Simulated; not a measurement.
## TaTl$_{3}$S$_{4}$: reading a single point

```
S Tl Ta
1.0
    -3.84054    3.84054    3.84054
     3.84054   -3.84054    3.84054
     3.84054    3.84054   -3.84054
S Tl Ta
4 3 1
Direct
  0.36000 0.36000 0.36000
  0.64000 0.00000 0.00000
  0.00000 0.00000 0.64000
  0.00000 0.64000 0.00000
  0.00000 0.50000 0.50000
  0.50000 0.00000 0.50000
  0.50000 0.50000 0.00000
  0.00000 0.00000 0.00000
```

Single point with PBE, no spin polarisation. Cutoff 420 eV, PAW datasets, 5×5×5 Γ-centred k mesh, fermi-dirac filling (width 0.1 eV).

**Charges.** Bader charges in e: Ta +1.92, Tl +0.58, S -0.92. In the mean Ta gives up most and S takes most.
**Forces.** The largest is on S1 (and as large on other atoms): 1.81 eV/Å, components (-1.05, -1.05, -1.05). It makes 0° with the line to a nearest neighbour, Ta8 at 2.39 Å, pointing towards it.
**Electronic structure.** The gap is 2.27 eV, direct at the points sampled.
**Band edges.** Within 0.7 eV of the edges, the states project mainly on S p (67 %) and Tl s (18 %) below the gap and on Ta d (45 %), Tl p (24 %) and S p (23 %) above it.

Origin: a database entry at a rescaled volume. Caveats: no spin-orbit coupling, which can shift this gap by tenths of an eV; atoms or cell far from equilibrium.

The run behind this (8 atoms in its input) needed 76 s of wall time on one thread (processor not recorded). The program was a development build.
